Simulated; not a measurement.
# LaCoO3: the band gap up the ladder of functionals

The task here is to estimate one member of a computed series from the others.

Program: an electronic-structure code. PAW datasets, plane waves. Calculated at 0 K for a non-magnetic cell.

### The system as given

The cell was relaxed beforehand with r2SCAN.

The symmetry is R-3c (No. 167, trigonal); a = 5.422 Å, c = 12.973 Å in the conventional setting, 11.01 Å³ an atom. La has 9 O at 2.41–2.69 Å; Co has 6 O at 1.93 Å; O has 2 Co at 1.93 Å and 3 La at 2.41–2.69 Å.

As a file:

```cif
data_structure
_symmetry_space_group_name_H-M 'R-3c:H'
_symmetry_Int_Tables_number 167
_cell_length_a 5.4223
_cell_length_b 5.4223
_cell_length_c 12.9729
_cell_angle_alpha 90.000
_cell_angle_beta 90.000
_cell_angle_gamma 120.000
_cell_volume 330.32
loop_
_atom_site_label
_atom_site_type_symbol
_atom_site_symmetry_multiplicity
_atom_site_Wyckoff_symbol
_atom_site_fract_x
_atom_site_fract_y
_atom_site_fract_z
_atom_site_occupancy
La1 La 6 a 0.33333 0.66667 0.41667 1
Co1 Co 6 b 0.00000 0.00000 0.00000 1
O1 O 18 e 0.55530 0.55530 0.25000 1
```

Set-up of the first run:

input.yaml

```yaml
crystal:
  lattice:
    - [5.3386807532, -0.0097374111, 0.0047491372]
    - [0.0099503347, 5.4227767563, -0.0013232409]
    - [0.1620425691, 0.0015751548, 7.6071130266]
  atoms:
    - { symbol: La, position: [1.0000015564, 0.4999726462, 0.249999192] }
    - { symbol: La, position: [0.5000015564, 0.9999726462, 0.749999192] }
    - { symbol: La, position: [0.4999984436, 2.73538e-05, 0.250000808] }
    - { symbol: La, position: [-1.5564e-06, 0.5000273538, 0.750000808] }
    - { symbol: Co, position: [0.0, 0.0, 0.0] }
    - { symbol: Co, position: [0.0, 0.0, 0.5] }
    - { symbol: Co, position: [0.5, 0.5, 0.5] }
    - { symbol: Co, position: [0.5, 0.5, 0.0] }
    - { symbol: O, position: [0.4999684237, 0.5552696408, 0.2500002472] }
    - { symbol: O, position: [0.9999684237, 0.0552696408, 0.7500002472] }
    - { symbol: O, position: [3.15763e-05, 0.9447303592, 0.2499997528] }
    - { symbol: O, position: [0.5000315763, 0.4447303592, 0.7499997528] }
    - { symbol: O, position: [0.7774300625, 0.7225687195, 0.5276474146] }
    - { symbol: O, position: [0.2774300625, 0.2225687195, 0.0276474146] }
    - { symbol: O, position: [0.7225699375, 0.7774312805, 0.9723525854] }
    - { symbol: O, position: [0.2225699375, 0.2774312805, 0.4723525854] }
    - { symbol: O, position: [0.2225759238, 0.7225738376, 0.9723258472] }
    - { symbol: O, position: [0.7225759238, 0.2225738376, 0.4723258472] }
    - { symbol: O, position: [0.2774240762, 0.7774261624, 0.5276741528] }
    - { symbol: O, position: [0.7774240762, 0.2774261624, 0.0276741528] }
kpoints:
  mp_grid: { grid: [6, 6, 4] }
  band_path:
    path:
      - [[0.0, 0.0, 0.0], [-6.119621112053e-06, -0.7540925795787, -6.119621112068e-06]]
      - [[-1.995607041202e-06, -0.2459100627168, 0.999998004393], [-1.620480909138e-11, -2.642305576157e-06, 0.9999999999838], [0.0, 0.0, 0.0], [-0.4999999999914, -2.64230557604e-06, 0.5000000000086], [-0.5000039923976, -0.4919683784288, 0.4999960076024]]
      - [[-0.5000041227809, -0.5080342638668, -0.5000041227809], [-0.4999999999752, 1.169219774532e-16, -0.4999999999752], [0.0, 0.0, 0.0]]
      - [[-0.5000040575892, -0.5000013211478, -4.057589243604e-06], [0.0, 0.0, 0.0], [-4.057614076595e-06, -0.5000013211478, 0.4999959423859]]
    npoints: 10
hamiltonian:
  xc: pbe
scf:
  occupations: { method: fermi_dirac, width: 0.02 }
  n_extra_bands: 9
output:
  forces: true
  stress: true
  eigenvalues: true
```

Among the steps run: Band structure with PBE; Single point with r2SCAN; Single point with HSE06; PBE+SOC at the same geometry.

One of the session's tables, all rows but one given; the rest of the session is left out.

| level | gap (eV) |
| --- | --- |
| PBE | -0.07 |
| r2SCAN | ? |
| HSE06 | 2.65 |
| PBE+SOC | -0.06 |

Q: Estimate the row for r2SCAN from the others.

**Answer.** gap (eV): 0.49. In the column «gap (eV)» it lies between PBE+SOC (-0.06) and HSE06 (2.65).

Meshes: PBE 6×6×4, r2SCAN 6×6×4, HSE06 4×4×2, PBE+SOC 6×6×4

PBE finds no gap, while r2SCAN, HSE06 open one of up to 2.65 eV: the level of theory decides whether this is called a metal.

Caveats from the session: Warnings in the runs' records: stress scf threshold loose, stress exchange threshold loose.

Timing: 4 timed runs behind this (inputs of 20 atoms) needed 55 s to 7.5 min of wall time each, on one NVIDIA H100 GPU, with 2 threads of AMD EPYC 7R13 (Zen 3). For example: PBE band structure, 55 s; r2SCAN single point, 66 s; HSE06 single point, 7.5 min. This isn't a like-for-like benchmark. The hosts were shared, so the times are rough. The program was a development build.
